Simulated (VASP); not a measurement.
# C: X-ray absorption by the Bethe-Salpeter equation

C, Fd-3m (no. 227), 2 atoms in the cell. PBE, X-ray absorption, Bethe-Salpeter equation; PAW potentials C_GW (PBE set).

Element with the hole: C; Shell: 1s.

## Input

INCAR.step1:
```
GGA = PE
PREC = Normal
ENCUT = 450
EDIFF = 1E-8
ISMEAR = 0
SIGMA = 0.01
LASPH = T
LCHARG = F
LWAVE = T
ALGO = Normal
```

INCAR.step2, as INCAR.step1 but for:
```
- ALGO = Normal
+ ALGO = Exact
+ NELM = 1
+ NBANDS = 104
+ LOPTICS = T
+ ISTART = 1
```

INCAR.step3:
```
GGA = PE
PREC = Normal
ENCUT = 450
EDIFF = 1E-8
ISMEAR = 0
SIGMA = 0.01
LASPH = T
LCHARG = F
LWAVE = T
ALGO = EVGW0
NELMGW = 1
NBANDS = 104
ENCUTGW = 200
NOMEGA = 48
PRECFOCK = Fast
ISTART = 1
NBANDSGW = 24
KPAR = 4
```

INCAR.step4:
```
GGA = PE
PREC = Normal
ENCUT = 450
EDIFF = 1E-8
ISMEAR = 0
SIGMA = 0.01
LASPH = T
LCHARG = F
LWAVE = F
ALGO = BSE
NBANDS = 104
ENCUTGW = 200
NBANDSO = 0
NBANDSV = 20
ICORELEVEL = 2
CLNT = 1
CLN = 1
CLL = 0
CH_AMPLIFICATION = 1000.0
PRECFOCK = Fast
ISTART = 1
ANTIRES = 0
CSHIFT = 0.3
IBSE = 2
```

KPOINTS:
```
Automatic mesh
0
Gamma
  8 8 8
  0 0 0
```

POSCAR:
```
C
1.0
    0.0000000000      1.7833700000      1.7833700000
    1.7833700000      0.0000000000      1.7833700000
    1.7833700000      1.7833700000      0.0000000000
C C
1 1
Direct
    0.7500000000      0.7500000000      0.7500000000
    0.5000000000      0.5000000000      0.5000000000
```

Commands (each step's output is kept before the next begins):
```
cat potpaw_PBE.64/C_GW/POTCAR potpaw_PBE.64/C_GW/POTCAR > POTCAR
cp INCAR.step1 INCAR
mpirun -np 4 vasp_std > vasp.out
cp INCAR.step2 INCAR
mpirun -np 4 vasp_std > vasp.out
cp INCAR.step3 INCAR
mpirun -np 4 vasp_std > vasp.out
cp INCAR.step4 INCAR
mpirun -np 4 vasp_std > vasp.out
```

## Result

- Onset on the program's own scale (eV): 287.2
- Main peak above the onset (eV): 1.7

Peaks of the broadened spectrum:

| Above the onset (eV) | Height relative to the largest peak |
|---|---|
| 1.7 | 1.00 |
| 5.6 | 0.53 |
| 8.4 | 0.54 |
| 11.0 | 0.31 |
| 15.9 | 0.43 |
| 17.5 | 0.35 |

Spectrum, largest value 1:

| Energy from the onset (eV) | Intensity |
|---|---|
| -3 | 0.02 |
| -2 | 0.04 |
| -1 | 0.13 |
| 0 | 0.50 |
| 1 | 0.92 |
| 2 | 0.98 |
| 3 | 0.81 |
| 4 | 0.66 |
| 5 | 0.52 |
| 6 | 0.52 |
| 7 | 0.44 |
| 8 | 0.53 |
| 9 | 0.48 |
| 10 | 0.30 |
| 11 | 0.31 |
| 12 | 0.22 |
| 13 | 0.15 |
| 14 | 0.22 |
| 15 | 0.33 |
| 16 | 0.43 |
| 17 | 0.35 |
| 18 | 0.34 |
| 19 | 0.25 |
| 20 | 0.18 |

The onset is where the spectrum, broadened by 0.6 eV, first reaches half the height of its first peak; its absolute energy rests on the level of a frozen core, so only differences between like runs count.

VASP 6.6.1 took 1468 s on 4 cores (AMD EPYC 7R43 (Zen 3)), a shared host.
